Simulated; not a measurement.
# BW (Cmcm): notebook

One crystal, BW, is run at these levels: BLYP, PBE; tasks: relaxation of cell and atoms, single point.

Program: an electronic-structure code. These are calculated values, not measurements. Logs are shortened: lines on timing, memory, paths and dates and some standing lists are left out, and cuts for length are marked.

### 1 The structure

Symmetry: Cmcm, No. 63, orthorhombic system. Conventional cell: a = 3.162 Å, b = 8.482 Å, c = 3.095 Å, α = 90.00°, β = 90.00°, γ = 90.00°. Around W (site symmetry m2m) lie 7 B at 2.32 to 2.50 Å. B (site symmetry m2m) is surrounded by 2 B at 1.86 Å.

The cell comes from a database or a generator and needn't be the stable form of this composition.

### 2 Relaxation of cell and atoms, BLYP

The input, input.yaml:

```yaml
crystal:
  lattice:
    - [1.58090606, -4.24111568, 0.0]
    - [1.58090606, 4.24111568, 0.0]
    - [0.0, 0.0, 3.0951265]
  atoms:
    - { symbol: W, position: [0.14461477, 0.85538523, 0.25] }
    - { symbol: W, position: [0.85538523, 0.14461477, 0.75] }
    - { symbol: B, position: [0.43897816, 0.56102184, 0.25] }
    - { symbol: B, position: [0.56102184, 0.43897816, 0.75] }
hamiltonian:
  xc: blyp
  pseudopotentials: { kind: paw }
kpoints:
  mp_grid: { grid: [9, 9, 9] }
scf:
  occupations: { method: fermi_dirac, width: 0.05 }
output:
  forces: true
  stress: true
  eigenvalues: true
relax:
  f_tol: 0.01
  max_steps: 40
  cell: { stress_tol: 0.05 }
```

Potentials or basis: built-in PAW.

Run with:

```
> dft run input.yaml --threads 2 --pin off --max-ram 5632MiB --backend cpu --events-out ev --progress --plain --runs-dir out
```

The program printed:

```text
Warning: RAYON_NUM_THREADS=2 ignored (pool sized by the plan → 2); use --threads N
Engine: dft, x86_64-unknown-linux-gnu
Pseudopotentials: kind: paw
Pseudopotential: W, paw, valence charge 14, recommended cutoff 420 eV (normal), W.paw
Pseudopotential: B, paw, valence charge 3, recommended cutoff 420 eV (normal), B.paw
Functional definition: BLYP
  parameter beta = 0.0042
  parameter a = 0.04918
  parameter b = 0.132
  parameter c = 0.2533
  parameter d = 0.349
  exchange = b88_x(beta = beta)
  correlation = lyp_c(a = a, b = b, c = c, d = d)
Crystal: 4 atoms, lattice volume = 41.504 Å³
Basis set: ecut = 420 eV, 813 PW (Γ), exchange–correlation on 64×64×48 points (8 copies of the dense FFT grid, shifted against one another)
Bands: 21, of which v1, the nominal top of the filled ones, is band 17 counted from 1 (16 counted from 0)
Symmetry: 8 space group operations
Space group: Cmcm (ITA 63), of the structure as read, at distance tolerance 3.5e-5 Å
k-points: 125 of 729
Non-local potential: W, projectors of the file, l = 0: 3, l = 1: 2, l = 2: 2, l = 3: 1
Non-local potential: B, projectors of the file, l = 0: 2, l = 1: 2, l = 2: 1
PAW form: soft (Blöchl's): semilocal exchange-correlation on the pseudo side does not see the compensation charge
PAW frozen core: W, regenerated for the run's functional, and the local potential with it (the file was generated under x = pbe(κ = 0.804, μ = 0.2195149727645171), c = pbe(β = 0.06672455060314922))
PAW frozen core: B, regenerated for the run's functional, and the local potential with it (the file was generated under x = pbe(κ = 0.804, μ = 0.2195149727645171), c = pbe(β = 0.06672455060314922))
PAW one-centre angular grid: W, 590 points (default); XC on 64 Gauss nodes
PAW one-centre angular grid: B, 110 points (default); XC on 64 Gauss nodes
Initial density: superposition of atomic densities (neutral atoms: chi_scale 0, normalization atom), corrected by the library's trained network
Initial wavefunctions: pseudopotential atomic-orbital guess
Functional: x = b88, c = lyp
SCF iter   1: F=—  HF=-21131.126961 eV  |F-HF|=—  |Δ(HF+E_count)|=         —  Δρ=1.09e-2  dr2=4.03e-2  ethr=1.77e-3  ⟨swp⟩=5.8  Hψ=12412  notcnv=0
preconditioner: auto → Kerker (q_TF=auto, 2.639 Å⁻¹)  [metal: Δε(μ)=0.022 eV  Ē_g=7.383 eV  σ=0.050 eV  W_gap=0.11  n_scr=12 (ndim 8)  ℏωp=24.5 eV  f_vac=0.000  D(μ)=1.42/eV (n_scr^D=8)]
SCF iter   2: F=—  HF=-21131.118761 eV  |F-HF|=—  |Δ(HF+E_count)|=   8.20e-3  Δρ=6.64e-3  dr2=1.50e-2  ethr=1.19e-4  ⟨swp⟩=2.0  Hψ=4008  notcnv=0  defer=6
SCF iter   3: F=—  HF=-21131.114507 eV  |F-HF|=—  |Δ(HF+E_count)|=   4.25e-3  Δρ=6.67e-4  dr2=1.42e-4  ethr=4.43e-5  ⟨swp⟩=2.7  Hψ=4739  notcnv=0  defer=6
SCF iter   4: F=—  HF=-21131.114529 eV  |F-HF|=—  |Δ(HF+E_count)|=   2.17e-5  Δρ=1.03e-4  dr2=2.46e-6  ethr=4.18e-7  ⟨swp⟩=2.0  Hψ=3741  notcnv=0  defer=6
SCF iter   5: F=—  HF=-21131.114535 eV  |F-HF|=—  |Δ(HF+E_count)|=   6.06e-6  Δρ=2.98e-5  dr2=2.64e-7  ethr=7.23e-9  ⟨swp⟩=2.0  Hψ=3644  notcnv=0  defer=6
SCF iter   6: F=-21131.114535 eV  HF=-21131.114535 eV  |F-HF|=9.02e-10  |Δ(HF+E_count)|=   1.38e-7  Δρ=4.00e-6  dr2=4.55e-9  ethr=2.94e-10  ⟨swp⟩=5.4  Hψ=9491  notcnv=0
SCF 1 converged in 6 iterations: F = -21131.114535 eV  dr2 = 4.55e-9
relax step   1: F+E_penalty+E_count = -21131.11453482 eV  Δ(F+E_penalty+E_count) = +0.000e0 eV  max|allowed force component| = 1.293e-1 eV/Å  Δτ_max = 0.0000 Å  P = +14.584 GPa  Ω = 41.504 Å³  (6 SCF iters, dr2 threshold 1.00e-7 eV, accepted)
Crystal: 4 atoms, lattice volume = 44.760 Å³
Basis set: ecut = 420 eV, 885 PW (Γ), exchange–correlation on 64×64×48 points (8 copies of the dense FFT grid, shifted against one another)
Initial density: handed on by an earlier stage of this run
Initial wavefunctions: those handed on with the density
iter 1 solved again at ethr=1.66e-4 eV; its pass at ethr=3.10e-3 eV (dr2=5.64e-2 eV) is discarded
SCF iter   1: F=—  HF=-21131.157795 eV  |F-HF|=—  |Δ(HF+E_count)|=         —  Δρ=8.97e-3  dr2=5.76e-2  ethr=1.66e-4  ⟨swp⟩=1.0  Hψ=15461  notcnv=0
preconditioner: auto → Kerker (q_TF=auto, 2.606 Å⁻¹)  [metal: Δε(μ)=0.004 eV  Ē_g=6.855 eV  σ=0.050 eV  W_gap=0.02  n_scr=12 (ndim 8)  ℏωp=23.5 eV  f_vac=0.000  D(μ)=1.88/eV (n_scr^D=12)]
SCF iter   2: F=—  HF=-21131.146374 eV  |F-HF|=—  |Δ(HF+E_count)|=   1.14e-2  Δρ=4.83e-3  dr2=1.58e-2  ethr=1.66e-4  ⟨swp⟩=2.2  Hψ=3523  notcnv=0
SCF iter   3: F=—  HF=-21131.142344 eV  |F-HF|=—  |Δ(HF+E_count)|=   4.03e-3  Δρ=6.71e-4  dr2=2.04e-4  ethr=4.65e-5  ⟨swp⟩=2.0  Hψ=3918  notcnv=0
SCF iter   4: F=—  HF=-21131.142318 eV  |F-HF|=—  |Δ(HF+E_count)|=   2.60e-5  Δρ=1.09e-4  dr2=4.24e-6  ethr=6.00e-7  ⟨swp⟩=2.0  Hψ=3702  notcnv=0
[... 81 lines left out ...]
SCF iter   5: F=-21131.197998 eV  HF=-21131.197998 eV  |F-HF|=3.64e-12  |Δ(HF+E_count)|=  2.18e-11  Δρ=8.89e-8  dr2=2.13e-12  ethr=1.00e-12  ⟨swp⟩=1.0  Hψ=2625  notcnv=0
iter 6 did not close the SCF: its close was put off for the readings that it lacked (scf_convergence_deferred on its scf_iter line)
SCF iter   6: F=-21131.197998 eV  HF=-21131.197998 eV  |F-HF|=3.64e-12  |Δ(HF+E_count)|=  3.64e-12  Δρ=1.25e-8  dr2=6.57e-14  ethr=1.00e-12  ⟨swp⟩=1.0  Hψ=2625  notcnv=0
SCF iter   7: F=-21131.197998 eV  HF=-21131.197998 eV  |F-HF|=1.09e-11  |Δ(HF+E_count)|=  7.28e-12  Δρ=3.08e-9  dr2=6.96e-15  ethr=1.00e-12  ⟨swp⟩=1.0  Hψ=5750  notcnv=0
SCF 8 converged in 7 iterations: F = -21131.197998 eV  dr2 = 6.96e-15
relax step   8: F+E_penalty+E_count = -21131.19799824 eV  Δ(F+E_penalty+E_count) = +4.632e-6 eV  max|allowed force component| = 1.288e-4 eV/Å  Δτ_max = 0.0002 Å  P = +0.001 GPa  Ω = 43.330 Å³  energy of the carried Pulay correction = -6.023e-6 eV  (7 SCF iters, dr2 threshold 7.02e-9 eV, accepted)
iter 1 solved again at ethr=2.61e-9 eV; its pass at ethr=3.10e-3 eV (dr2=8.87e-7 eV) is discarded
SCF iter   1: F=—  HF=-21131.198004 eV  |F-HF|=—  |Δ(HF+E_count)|=         —  Δρ=6.35e-7  dr2=3.35e-11  ethr=2.61e-9  ⟨swp⟩=4.1  Hψ=21225  notcnv=0
iter 2 did not close the SCF: its close was put off for the readings that it lacked (scf_convergence_deferred on its scf_iter line)
SCF iter   2: F=-21131.198006 eV  HF=-21131.198006 eV  |F-HF|=7.64e-11  |Δ(HF+E_count)|=   1.94e-6  Δρ=3.61e-7  dr2=7.44e-12  ethr=1.00e-12  ⟨swp⟩=2.9  Hψ=5378  notcnv=0
iter 3 did not close the SCF: its close was put off for the readings that it lacked (scf_convergence_deferred on its scf_iter line)
SCF iter   3: F=-21131.198006 eV  HF=-21131.198006 eV  |F-HF|=4.00e-11  |Δ(HF+E_count)|=  4.73e-11  Δρ=1.83e-7  dr2=2.22e-12  ethr=1.00e-12  ⟨swp⟩=1.0  Hψ=2625  notcnv=0
iter 4 did not close the SCF: its close was put off for the readings that it lacked (scf_convergence_deferred on its scf_iter line)
SCF iter   4: F=-21131.198006 eV  HF=-21131.198006 eV  |F-HF|=7.28e-12  |Δ(HF+E_count)|=  2.55e-11  Δρ=1.59e-8  dr2=5.55e-14  ethr=1.00e-12  ⟨swp⟩=1.0  Hψ=2625  notcnv=0
iter 5 did not close the SCF: its close was put off for the readings that it lacked (scf_convergence_deferred on its scf_iter line)
SCF iter   5: F=-21131.198006 eV  HF=-21131.198006 eV  |F-HF|=7.28e-12  |Δ(HF+E_count)|=  3.64e-12  Δρ=6.30e-9  dr2=9.59e-15  ethr=1.00e-12  ⟨swp⟩=1.0  Hψ=2625  notcnv=0
SCF iter   6: F=-21131.198006 eV  HF=-21131.198006 eV  |F-HF|=0.00e0  |Δ(HF+E_count)|=    0.00e0  Δρ=3.15e-9  dr2=2.03e-15  ethr=1.00e-12  ⟨swp⟩=1.2  Hψ=5805  notcnv=0
SCF 9 converged in 6 iterations: F = -21131.198006 eV  dr2 = 2.03e-15
relax step   9: F+E_penalty+E_count = -21131.19800619 eV  Δ(F+E_penalty+E_count) = -7.959e-6 eV  max|allowed force component| = 1.302e-4 eV/Å  Δτ_max = 0.0000 Å  P = +0.001 GPa  Ω = 43.330 Å³  stress off target by 2.66e-3 GPa  SCF on the basis re-selected at this cell (its energy is not comparable with the rows above)  (6 SCF iters)
basis re-selected at this cell: Δ(F+E_penalty+E_count) = -7.959e-6 eV, ΔP = +0.000 GPa vs the last step (what re-selecting the basis moved, of the pressure what is left beyond the Pulay correction that the steps carried, after the strain that the cell walked since its last selection, with what the two solves' SCF thresholds leave and, on support functions, any second-order correction that the steps lacked; it is no measure of the basis error at this ecutwfc). This SCF's stress stands 2.66e-3 GPa from its target on what of the cell is left free (relax.cell.stress_tol is 5.00e-2 GPa) and its largest allowed force component is 1.30e-4 eV/Å (relax.f_tol is 1.00e-2 eV/Å): within both
SCF converged after 6 iterations
Free energy (F): -21131.198006 eV
Harris-Foulkes:  -21131.198006 eV  (|F-HF|=0.00e0)
Internal energy: -21131.184930 eV  (E = F + TS)
E sigma→0 (E₀):  -21131.191468 eV
Entropy (-TS):   -0.013076 eV (-3.269 meV/atom)
Fermi energy:    21.225765 eV
--- Per-component energies (eV) ---
  E_band       = -139.939589
  E_kinetic    = 1003.165407
  E_local      = -1354.925009  (includes V_loc(G=0)·N_el)
  E_nonlocal   = 23.528929
  E_hartree    = 493.710126
  E_xc         = -589.520784
  E_vxc        = -543.118647  (∫ρ·V_xc dr)
  E_paw        = -17341.786221  (= ΣΔE_a)
  E_vpaw       = -256.010418  (= ΣTr[D̂ρ^β])
  E_aug_tail   = -0.000102  (compensation charges beyond the density's cutoff)
  E_ewald      = -3365.738817
  E_core_change = 0.381542  (= ΣΔE_core)
  E_smearing   = -0.013076  (= −TS)
  E_closure    = 0.000000  (closes the sum)
  Σ components = -21131.198006   (vs F -21131.198006, Δ=0.00e0)
--- Forces (eV/Å), atoms counted from 1 ---
  atom   1  W      0.00000000    -0.00013024     0.00000000
  atom   2  W      0.00000000     0.00013024     0.00000000
  atom   3  B      0.00000000    -0.00010409     0.00000000
  atom   4  B      0.00000000     0.00010409     0.00000000
  max |Σ_I F_I| component: 1.36e-20 eV/Å
--- Stress (GPa, compression-positive) ---
        0.000402       0.000000       0.000000
        0.000000       0.002663       0.000000
        0.000000       0.000000      -0.000985
  P = ⅓ Tr σ = 0.0007 GPa (0.007 kbar)
--- Band table (eV; the first three rows and the last of 125) ---
  k-point 0: bands = ["-53.4581", "-53.3723", "-18.0817", "-17.7670", "-17.7290", "-17.5651", "-17.3938", "-17.3921", "7.4555", "12.6483", "16.1167", "16.3693", "16.6336", "16.8535", "18.6499", "19.9339", "20.5613", "21.1767", "22.2022", "22.3070", "23.3534"]
  k-point 1: bands = ["-53.4543", "-53.3736", "-18.0600", "-17.7576", "-17.7538", "-17.5677", "-17.4342", "-17.4091", "7.6566", "12.8375", "15.5448", "16.5092", "16.5344", "17.1204", "18.4364", "19.4142", "20.5461", "21.3924", "22.1486", "22.2829", "23.2484"]
  k-point 2: bands = ["-53.4436", "-53.3778", "-17.9994", "-17.8123", "-17.7317", "-17.5766", "-17.5415", "-17.4554", "8.2318", "13.2915", "14.4561", "16.2505", "16.9370", "17.4711", "17.8426", "18.3082", "20.7732", "21.9471", "22.2587", "22.5334", "23.2630"]
  k-point 124: bands = ["-53.4080", "-53.4012", "-18.0996", "-18.0809", "-17.6660", "-17.6116", "-17.4534", "-17.4358", "10.4906", "11.4431", "14.9887", "16.0098", "17.2925", "17.5015", "17.8285", "18.4747", "19.7366", "20.6565", "20.9559", "21.6534", "23.3020"]
--- Relaxed structure (7 steps of the walk, 7 accepted, 2 SCFs on fresh bases) ---
  F+E_penalty+E_count = -21131.19800619 eV   max|allowed force component| = 1.302e-4 eV/Å   (the final SCF, on the basis selected at the relaxed cell)
  cell:  # Å, volume = 43.3297 Å³
    - [1.6088022779881646, -4.316582013954904, 0.0]
    - [1.6088022779881646, 4.316582013954904, 0.0]
    - [0.0, 0.0, 3.1197026620328536]
  atoms:
    - { symbol: W, position: [0.14480165305186943, 0.8551983469481306, 0.25] }
    - { symbol: W, position: [0.8551983469481306, 0.14480165305186943, 0.75] }
    - { symbol: B, position: [0.4407316378057302, 0.5592683621942698, 0.25] }
    - { symbol: B, position: [0.5592683621942698, 0.4407316378057302, 0.75] }
```

It took 33 s on 2 threads of Intel Xeon at 2.70GHz, shared host; peak memory 0.45 GiB.

What came out:

| Quantity | Value |
| --- | --- |
| Free energy | -21131.1980 eV |
| Relaxed volume | 10.83 Å³/atom |
| Relaxed cell | a = 4.607 Å, b = 4.607 Å, c = 3.120 Å, α = 90.00°, β = 90.00°, γ = 139.12° |
| Space group after relaxing (to 0.05 Å) | Cmcm (No. 63) |
| Energy gained by relaxing | 20.9 meV/atom |
| Ionic steps | 9 |
| Pressure after relaxing | 0.0 GPa |
| Band gap on the k mesh | none (metal or under the smearing width) |

The path:
| step | energy change (eV) | largest force (eV/Å) | volume (Å³) |
| --- | --- | --- | --- |
| 1 | 0.0000 | 0.1293 | 41.50 |
| 2 | -0.0278 | 0.3937 | 44.76 |
| 3 | -0.0802 | 0.1064 | 43.44 |
| 4 | -0.0812 | 0.0098 | 43.31 |
| 5 | -0.0813 | 0.0071 | 43.33 |
| 6 | -0.0813 | 0.0009 | 43.32 |
| 7 | -0.0835 | 0.0015 | 43.32 |
| 8 | -0.0835 | 0.0001 | 43.33 |
| 9 | -0.0835 | 0.0001 | 43.33 |

Final structure:
```
W B
1.0
     1.60880   -4.31658    0.00000
     1.60880    4.31658    0.00000
     0.00000    0.00000    3.11970
W B
2 2
Cartesian
  1.6088 3.0665 0.7799
  1.6088 -3.0665 2.3398
  1.6088 0.5117 0.7799
  1.6088 -0.5117 2.3398
```

Caveat: the plane-wave basis is chosen anew once the cell has moved, so the energies of steps on either side of that aren't comparable; the PAW data sets come from PBE, with cores solved anew for the run's functional, which leaves a small shift of forces and pressure.

### 3 Single point, PBE

input.yaml, as its differences from that of step 2:

```diff
@@ -11,3 +11,3 @@
 hamiltonian:
-  xc: blyp
+  xc: pbe
   pseudopotentials: { kind: paw }
@@ -16,3 +16,3 @@
 scf:
-  occupations: { method: fermi_dirac, width: 0.05 }
+  occupations: { method: gaussian, width: 0.012 }
 output:
@@ -21,5 +21,5 @@
   eigenvalues: true
-relax:
-  f_tol: 0.01
-  max_steps: 40
-  cell: { stress_tol: 0.05 }
+  write_density: true
+  write_potential: true
+  elf: true
+  volumetric_format: npy
```

Potentials or basis: built-in PAW.

Run with:

```
> dft run input.yaml --threads 2 --pin off --max-ram 5632MiB --backend cpu --events-out ev --progress --plain --runs-dir out
```

Wall time 4.8 s (2 threads of Intel Xeon at 2.70GHz, shared host); peak memory 0.41 GiB.

The run converged. Its results:

```
Free energy            : -21082.9139 eV
Pressure               : 3.8 GPa
Largest force          : 0.023 eV/Å
Band gap on the k mesh : none (metal or under the smearing width)
```

Forces on the atoms (eV/Å):
```
W    0.000 -0.023  0.000
W    0.000  0.023  0.000
B    0.000  0.004  0.000
B    0.000 -0.004  0.000
```

Stress tensor (GPa, compression positive):
```
4.11 0.00 0.00
0.00 3.91 0.00
0.00 0.00 3.42
```

Levels at points of the mesh, in eV from the Fermi level:
```
           k point  band 13  band 14  band 15  band 16  band 17  band 18  band 19  band 20  band 21
(0.00, 0.00, 0.00)    -4.75    -4.59    -2.85    -1.34    -0.77    -0.04     1.13     1.14     2.19
```

The run has no spin-orbit coupling, so splittings on W are missing.
